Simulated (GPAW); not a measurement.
The system is TiZn.

```
Zn Ti
1.0
     3.12375    0.00000    0.00000
     0.00000    3.12375    0.00000
     0.00000    0.00000    3.12375
Zn Ti
1 1
Direct
  0.00000 0.00000 0.00000
  0.50000 0.50000 0.50000
```

The cell comes from a database or a generator and needn't be the stable form of this composition.

Base run:

```yaml
Program: GPAW 26.7.0
Functional: PBEsol
Potentials_or_basis: PAW data sets generated in the run's folder for this functional
Cutoff: 600 eV
Basis: pw
k_mesh: 9 × 9 × 9
Occupations: gaussian, width 0.05 eV
Spin: no spin polarisation
```

Its results: band gap on the k mesh 0.20 eV, indirect (least direct gap 0.36 eV); pressure -3.1 GPa.

The run is repeated on the same cell with these changes: functional from PBEsol to PBE; potentials or basis from PAW data sets generated in the run's folder for this functional to GPAW PAW data sets (gpaw-data 1.2.1). What comes out?

Band gap on the k mesh 0.20 eV, indirect (least direct gap 0.37 eV); pressure 2.1 GPa.

Caveats: an odd mesh through Γ misses points on the zone boundary, where band edges often lie.

Wall times with 2 atoms in the input: PBE single point, 20 s; PBEsol single point, 24 s. They ran on one thread of Arm Neoverse V1. Each time covers all that its run computed. The hosts were shared, so the times are rough.
